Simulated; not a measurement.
# TaO2 (P4_2/mnm): further runs

The runs below take TaO2 through relaxation of cell and atoms, with RPBE, revPBE, BLYP, r2SCAN.

Everything below comes from runs of the program. Logs are shortened: lines on timing, memory, paths and dates and some standing lists are left out, and cuts for length are marked.

**1. Starting point**

It takes space group P4_2/mnm (No. 136, tetragonal). Conventional cell: a = 5.007 Å, b = 5.007 Å, c = 2.876 Å, α = 90.00°, β = 90.00°, γ = 90.00°. Around Ta (site symmetry mmm) lie 6 O at 2.02 to 2.09 Å. Around O (site symmetry m2m) lie 3 Ta at 2.02 to 2.09 Å.

The cell comes from a database or a generator and needn't be the stable form of this composition.

**2. Relaxation of cell and atoms, RPBE**

input.yaml reads:

```yaml
crystal:
  lattice:
    - [5.007146, 0.0, 0.0]
    - [0.0, 5.007146, 0.0]
    - [0.0, 0.0, 2.876101]
  atoms:
    - { symbol: Ta, position: [0.5, 0.5, 0.0] }
    - { symbol: Ta, position: [0.0, 0.0, 0.5] }
    - { symbol: O, position: [0.785276, 0.785276, 0.0] }
    - { symbol: O, position: [0.214724, 0.214724, 0.0] }
    - { symbol: O, position: [0.285276, 0.714724, 0.5] }
    - { symbol: O, position: [0.714724, 0.285276, 0.5] }
hamiltonian:
  xc: rpbe
  pseudopotentials: { kind: paw }
kpoints:
  mp_grid: { grid: [6, 6, 9] }
scf:
  occupations: { method: fermi_dirac, width: 0.05 }
output:
  forces: true
  stress: true
  eigenvalues: true
relax:
  f_tol: 0.01
  max_steps: 40
  cell: { stress_tol: 0.05 }
```

Potentials or basis: built-in PAW.

Command:

```bash
> dft run input.yaml --threads 2 --pin off --max-ram 5632MiB --backend cpu --events-out ev --progress --plain --runs-dir out
```

Log:

```text
Warning: RAYON_NUM_THREADS=2 ignored (pool sized by the plan → 2); use --threads N
Engine: dft, aarch64-unknown-linux-gnu
Pseudopotentials: kind: paw
Pseudopotential: Ta, paw, valence charge 13, recommended cutoff 420 eV (normal), Ta.paw
Pseudopotential: O, paw, valence charge 6, recommended cutoff 420 eV (normal), O.paw
Functional definition: RPBE
  parameter kappa = 0.804
  parameter beta = 0.06672455060314922
  exchange = rpbe_x(kappa = kappa, mu = beta*pi^2/3)
  correlation = pbe_c(beta = beta)
Crystal: 6 atoms, lattice volume = 72.108 Å³
Basis set: ecut = 420 eV, 1413 PW (Γ), exchange–correlation on 72×72×40 points (8 copies of the dense FFT grid, shifted against one another)
Bands: 31, of which v1, the nominal top of the filled ones, is band 25 counted from 1 (24 counted from 0)
Symmetry: 16 space group operations
Space group: P42/mnm (ITA 136), of the structure as read, at distance tolerance 4.2e-5 Å
k-points: 50 of 324
Non-local potential: Ta, projectors of the file, l = 0: 3, l = 1: 2, l = 2: 2, l = 3: 1
Non-local potential: O, projectors of the file, l = 0: 2, l = 1: 2, l = 2: 1
PAW form: soft (Blöchl's): semilocal exchange-correlation on the pseudo side does not see the compensation charge
PAW frozen core: Ta, regenerated for the run's functional, and the local potential with it (the file was generated under x = pbe(κ = 0.804, μ = 0.2195149727645171), c = pbe(β = 0.06672455060314922))
PAW frozen core: O, regenerated for the run's functional, and the local potential with it (the file was generated under x = pbe(κ = 0.804, μ = 0.2195149727645171), c = pbe(β = 0.06672455060314922))
PAW one-centre angular grid: Ta, 590 points (default); XC on 64 Gauss nodes
PAW one-centre angular grid: O, 110 points (default); XC on 64 Gauss nodes
Initial density: superposition of atomic densities (neutral atoms: chi_scale 0, normalization atom), corrected by the library's trained network
Initial wavefunctions: pseudopotential atomic-orbital guess
Functional: x = rpbe, c = pbe(β = 0.06672455060314922)
SCF iter   1: F=—  HF=-22171.679075 eV  |F-HF|=—  |Δ(HF+E_count)|=         —  Δρ=6.77e-3  dr2=2.60e-2  ethr=1.77e-3  ⟨swp⟩=6.0  Hψ=6643  notcnv=0  defer=4
preconditioner: auto → LDOS  [metal: Δε(μ)=0.020 eV  Ē_g=11.292 eV  σ=0.050 eV  W_gap=0.10  n_scr=22 (ndim 8)  ℏωp=25.5 eV  f_vac=0.040  D(μ)=2.99/eV (n_scr^D=22)  β→1.0]
SCF iter   2: F=—  HF=-22171.676457 eV  |F-HF|=—  |Δ(HF+E_count)|=   2.62e-3  Δρ=3.07e-3  dr2=3.42e-3  ethr=5.19e-5  ⟨swp⟩=2.2  Hψ=2963  notcnv=0  defer=24
SCF iter   3: F=—  HF=-22171.676100 eV  |F-HF|=—  |Δ(HF+E_count)|=   3.57e-4  Δρ=1.03e-3  dr2=5.92e-4  ethr=6.83e-6  ⟨swp⟩=2.0  Hψ=2383  notcnv=0  defer=24
SCF iter   4: F=—  HF=-22171.676039 eV  |F-HF|=—  |Δ(HF+E_count)|=   6.06e-5  Δρ=2.09e-4  dr2=2.49e-5  ethr=1.18e-6  ⟨swp⟩=2.0  Hψ=2222  notcnv=0  defer=24
SCF iter   5: F=—  HF=-22171.675989 eV  |F-HF|=—  |Δ(HF+E_count)|=   5.01e-5  Δρ=7.08e-5  dr2=1.42e-6  ethr=4.99e-8  ⟨swp⟩=2.1  Hψ=2288  notcnv=0  defer=24
SCF iter   6: F=—  HF=-22171.675992 eV  |F-HF|=—  |Δ(HF+E_count)|=   2.91e-6  Δρ=1.88e-5  dr2=1.22e-7  ethr=2.85e-9  ⟨swp⟩=2.0  Hψ=2592  notcnv=0  defer=24
SCF iter   7: F=-22171.675992 eV  HF=-22171.675992 eV  |F-HF|=3.72e-9  |Δ(HF+E_count)|=   1.19e-7  Δρ=3.62e-6  dr2=4.72e-9  ethr=2.00e-10  ⟨swp⟩=6.6  Hψ=5819  notcnv=0
the search or the solves at the SCF's close seem to have found levels that the self-consistency loop had missed (the run counts 1). By its estimate they hold under 1e-12 electrons; where the run keeps them, the occupations were computed again with them
SCF 1 converged in 7 iterations: F = -22171.675992 eV  dr2 = 4.72e-9
relax step   1: F+E_penalty+E_count = -22171.67599231 eV  Δ(F+E_penalty+E_count) = +0.000e0 eV  max|allowed force component| = 1.474e-1 eV/Å  Δτ_max = 0.0000 Å  P = +3.171 GPa  Ω = 72.108 Å³  (7 SCF iters, dr2 threshold 1.00e-7 eV, accepted)
Crystal: 6 atoms, lattice volume = 73.331 Å³
Basis set: ecut = 420 eV, 1429 PW (Γ), exchange–correlation on 72×72×40 points (8 copies of the dense FFT grid, shifted against one another)
Initial density: handed on by an earlier stage of this run
Initial wavefunctions: those handed on with the density
iter 1 solved again at ethr=1.54e-5 eV; its pass at ethr=3.10e-3 eV (dr2=7.72e-3 eV) is discarded
SCF iter   1: F=—  HF=-22171.686136 eV  |F-HF|=—  |Δ(HF+E_count)|=         —  Δρ=3.54e-3  dr2=7.71e-3  ethr=1.54e-5  ⟨swp⟩=2.1  Hψ=9180  notcnv=0
preconditioner: auto → LDOS  [metal: Δε(μ)=0.025 eV  Ē_g=11.142 eV  σ=0.050 eV  W_gap=0.12  n_scr=22 (ndim 8)  ℏωp=25.3 eV  f_vac=0.052  D(μ)=2.81/eV (n_scr^D=22)  β→1.0]
SCF iter   2: F=—  HF=-22171.684420 eV  |F-HF|=—  |Δ(HF+E_count)|=   1.72e-3  Δρ=2.04e-3  dr2=1.99e-3  ethr=1.54e-5  ⟨swp⟩=2.0  Hψ=2568  notcnv=0
SCF iter   3: F=—  HF=-22171.684316 eV  |F-HF|=—  |Δ(HF+E_count)|=   1.05e-4  Δρ=7.05e-4  dr2=2.34e-4  ethr=3.98e-6  ⟨swp⟩=2.0  Hψ=2383  notcnv=0
SCF iter   4: F=—  HF=-22171.684309 eV  |F-HF|=—  |Δ(HF+E_count)|=   6.58e-6  Δρ=1.48e-4  dr2=1.24e-5  ethr=4.68e-7  ⟨swp⟩=2.0  Hψ=2328  notcnv=0
SCF iter   5: F=-22171.684316 eV  HF=-22171.684316 eV  |F-HF|=6.26e-7  |Δ(HF+E_count)|=   6.81e-6  Δρ=3.89e-5  dr2=5.40e-7  ethr=1.20e-9  ⟨swp⟩=4.7  Hψ=7506  notcnv=0
[... 47 lines left out ...]
SCF iter   3: F=—  HF=-22171.694025 eV  |F-HF|=—  |Δ(HF+E_count)|=   1.52e-7  Δρ=1.49e-5  dr2=1.08e-7  ethr=2.69e-9  ⟨swp⟩=2.0  Hψ=2386  notcnv=0
SCF iter   4: F=-22171.694025 eV  HF=-22171.694025 eV  |F-HF|=1.80e-9  |Δ(HF+E_count)|=   3.28e-9  Δρ=3.16e-6  dr2=6.51e-9  ethr=1.31e-10  ⟨swp⟩=4.1  Hψ=5175  notcnv=0
SCF 7 converged in 4 iterations: F = -22171.694025 eV  dr2 = 6.51e-9
relax step   7: F+E_penalty+E_count = -22171.69402494 eV  Δ(F+E_penalty+E_count) = +1.054e-4 eV  max|allowed force component| = 2.718e-5 eV/Å  Δτ_max = 0.0002 Å  P = +0.004 GPa  Ω = 73.126 Å³  energy of the carried Pulay correction = -1.215e-4 eV  (4 SCF iters, dr2 threshold 6.53e-8 eV, accepted)
iter 1 solved again at ethr=8.70e-9 eV; its pass at ethr=3.10e-3 eV (dr2=4.35e-6 eV) is discarded
SCF iter   1: F=—  HF=-22171.694091 eV  |F-HF|=—  |Δ(HF+E_count)|=         —  Δρ=4.28e-6  dr2=6.62e-9  ethr=8.70e-9  ⟨swp⟩=4.0  Hψ=11873  notcnv=0
SCF iter   2: F=—  HF=-22171.694102 eV  |F-HF|=—  |Δ(HF+E_count)|=   1.07e-5  Δρ=2.46e-6  dr2=1.34e-9  ethr=1.32e-11  ⟨swp⟩=3.0  Hψ=3341  notcnv=0
SCF iter   3: F=—  HF=-22171.694102 eV  |F-HF|=—  |Δ(HF+E_count)|=   1.38e-9  Δρ=5.90e-7  dr2=1.68e-10  ethr=2.67e-12  ⟨swp⟩=2.0  Hψ=2406  notcnv=0
SCF iter   4: F=-22171.694102 eV  HF=-22171.694102 eV  |F-HF|=2.91e-11  |Δ(HF+E_count)|=  6.55e-11  Δρ=3.19e-7  dr2=2.19e-11  ethr=1.00e-12  ⟨swp⟩=6.1  Hψ=6028  notcnv=0
SCF 8 converged in 4 iterations: F = -22171.694102 eV  dr2 = 2.19e-11
relax step   8: F+E_penalty+E_count = -22171.69410181 eV  Δ(F+E_penalty+E_count) = -7.686e-5 eV  max|allowed force component| = 4.365e-5 eV/Å  Δτ_max = 0.0000 Å  P = +0.005 GPa  Ω = 73.126 Å³  stress off target by 7.25e-3 GPa  SCF on the basis re-selected at this cell (its energy is not comparable with the rows above)  (4 SCF iters)
basis re-selected at this cell: Δ(F+E_penalty+E_count) = -7.686e-5 eV, ΔP = +0.001 GPa vs the last step (what re-selecting the basis moved, of the pressure what is left beyond the Pulay correction that the steps carried, after the strain that the cell walked since its last selection, with what the two solves' SCF thresholds leave and, on support functions, any second-order correction that the steps lacked; it is no measure of the basis error at this ecutwfc). This SCF's stress stands 7.25e-3 GPa from its target on what of the cell is left free (relax.cell.stress_tol is 5.00e-2 GPa) and its largest allowed force component is 4.36e-5 eV/Å (relax.f_tol is 1.00e-2 eV/Å): within both
SCF converged after 4 iterations
Free energy (F): -22171.694102 eV
Harris-Foulkes:  -22171.694102 eV  (|F-HF|=2.91e-11)
Internal energy: -22171.670885 eV  (E = F + TS)
E sigma→0 (E₀):  -22171.682493 eV
Entropy (-TS):   -0.023217 eV (-3.870 meV/atom)
Fermi energy:    13.358986 eV
--- Per-component energies (eV) ---
  E_band       = -357.585823
  E_kinetic    = 1431.213815
  E_local      = -2899.582801  (includes V_loc(G=0)·N_el)
  E_nonlocal   = 214.124048
  E_hartree    = 1022.034627
  E_xc         = -732.449015
  E_vxc        = -782.780206  (∫ρ·V_xc dr)
  E_paw        = -17455.467301  (= ΣΔE_a)
  E_vpaw       = -364.640448  (= ΣTr[D̂ρ^β])
  E_aug_tail   = 0.010364  (compensation charges beyond the density's cutoff)
  E_ewald      = -3751.415363
  E_core_change = -0.139258  (= ΣΔE_core)
  E_smearing   = -0.023217  (= −TS)
  E_closure    = -0.000000  (closes the sum)
  Σ components = -22171.694102   (vs F -22171.694102, Δ=0.00e0)
--- Forces (eV/Å), atoms counted from 1 ---
  atom   1  Ta    -0.00000000     0.00000000     0.00000000
  atom   2  Ta    -0.00000000     0.00000000     0.00000000
  atom   3  O      0.00004365     0.00004365     0.00000000
  atom   4  O     -0.00004365    -0.00004365     0.00000000
  atom   5  O      0.00004365    -0.00004365     0.00000000
  atom   6  O     -0.00004365     0.00004365     0.00000000
  max |Σ_I F_I| component: 2.60e-18 eV/Å
--- Stress (GPa, compression-positive) ---
        0.003585       0.000000       0.000000
        0.000000       0.003585       0.000000
        0.000000       0.000000       0.007249
  P = ⅓ Tr σ = 0.0048 GPa (0.048 kbar)
--- Band table (eV; the first three rows and the last of 50) ---
  k-point 0: bands = ["-56.5669", "-56.5626", "-23.2871", "-23.2871", "-23.0236", "-23.0236", "-22.7273", "-22.7020", "-7.8810", "-7.0535", "-6.1590", "-6.1590", "3.9969", "4.5551", "5.3988", "7.1705", "7.1705", "7.6776", "7.6776", "8.8215", "9.3132", "9.3132", "9.5314", "10.0435", "11.6524", "11.9963", "13.7563", "14.8738", "14.8738", "16.1289", "16.9897"]
  k-point 1: bands = ["-56.5617", "-56.5576", "-23.2749", "-23.2749", "-23.0080", "-23.0080", "-22.8256", "-22.8028", "-7.7454", "-6.9621", "-6.2218", "-6.2218", "4.2636", "4.7502", "5.5478", "6.6850", "6.6850", "8.1263", "8.1263", "8.2862", "8.9653", "9.1422", "9.1422", "9.9992", "12.1045", "12.4178", "13.7191", "14.6581", "14.6581", "16.6817", "17.0275"]
  k-point 2: bands = ["-56.5484", "-56.5451", "-23.2449", "-23.2449", "-23.0674", "-23.0505", "-22.9673", "-22.9673", "-7.3937", "-6.7416", "-6.3839", "-6.3839", "4.9429", "5.2174", "5.9834", "6.2188", "6.2188", "7.2397", "7.8629", "8.4191", "8.4191", "8.7062", "8.7062", "9.7883", "13.1801", "13.5241", "13.7014", "14.4180", "14.4180", "16.5639", "17.9007"]
  k-point 49: bands = ["-56.5226", "-56.5226", "-23.4935", "-23.4935", "-23.1917", "-23.1917", "-22.8871", "-22.8871", "-6.7418", "-6.7418", "-6.4719", "-6.4719", "5.6157", "5.6157", "5.7913", "5.7913", "6.5454", "6.5454", "6.8602", "6.8602", "8.6831", "8.6831", "9.3827", "9.3827", "13.9521", "13.9521", "14.3680", "14.3680", "16.7818", "16.7818", "19.1583"]
--- Relaxed structure (6 steps of the walk, 6 accepted, 2 SCFs on fresh bases) ---
  F+E_penalty+E_count = -22171.69410181 eV   max|allowed force component| = 4.365e-5 eV/Å   (the final SCF, on the basis selected at the relaxed cell)
  cell:  # Å, volume = 73.1257 Å³
    - [5.016085911135904, 1.8100582722355814e-36, 0.0]
    - [1.8100582722355814e-36, 5.016085911135904, 0.0]
    - [0.0, 0.0, 2.9062976758758694]
  atoms:
    - { symbol: Ta, position: [0.5, 0.5, 0.0] }
    - { symbol: Ta, position: [-7.217698947900355e-20, -7.217698947900425e-21, 0.5] }
    - { symbol: O, position: [0.7876612915032787, 0.7876612915032787, 0.0] }
    - { symbol: O, position: [0.21233870849672126, 0.21233870849672126, 0.0] }
    - { symbol: O, position: [0.2876612915032788, 0.7123387084967214, 0.5] }
    - { symbol: O, position: [0.7123387084967214, 0.2876612915032788, 0.5] }
```

Wall time 27 s (2 threads of Arm Neoverse V1, shared host); peak memory 0.4 GiB.

Results:

| Quantity | Value |
| --- | --- |
| Free energy | -22171.6941 eV |
| Relaxed volume | 12.19 Å³/atom |
| Relaxed cell | a = 5.016 Å, b = 5.016 Å, c = 2.906 Å, α = 90.00°, β = 90.00°, γ = 90.00° |
| Space group after relaxing (to 0.05 Å) | P4_2/mnm (No. 136) |
| Energy gained by relaxing | 3.0 meV/atom |
| Ionic steps | 8 |
| Pressure after relaxing | 0.0 GPa |
| Band gap on the k mesh | none (metal or under the smearing width) |

Step by step:
```csv
step,energy change (eV),largest force (eV/Å),volume (Å³)
1,0.0000,0.2084,72.11
2,-0.0083,0.1066,73.33
3,-0.0130,0.0794,73.11
4,-0.0139,0.0404,73.03
5,-0.0139,0.0005,73.09
6,-0.0181,0.0005,73.09
7,-0.0180,0.0000,73.13
8,-0.0181,0.0001,73.13
```

Final structure:
```cif
data_structure
_symmetry_space_group_name_H-M 'P 1'
_symmetry_Int_Tables_number 1
_cell_length_a 5.0161
_cell_length_b 5.0161
_cell_length_c 2.9063
_cell_angle_alpha 90.000
_cell_angle_beta 90.000
_cell_angle_gamma 90.000
_cell_volume 73.13
loop_
_atom_site_label
_atom_site_type_symbol
_atom_site_fract_x
_atom_site_fract_y
_atom_site_fract_z
_atom_site_occupancy
Ta1 Ta 0.50000 0.50000 0.00000 1
Ta2 Ta 0.00000 0.00000 0.50000 1
O1 O 0.78766 0.78766 0.00000 1
O2 O 0.21234 0.21234 0.00000 1
O3 O 0.28766 0.71234 0.50000 1
O4 O 0.71234 0.28766 0.50000 1
```

Caveat: the plane-wave basis is chosen anew once the cell has moved, so the energies of steps on either side of that aren't comparable; the pressure holds a Pulay correction of +0.6 GPa for the finite cutoff; the PAW data sets come from PBE, with cores solved anew for the run's functional, which leaves a small shift of forces and pressure.

[end of part 1 of 2]
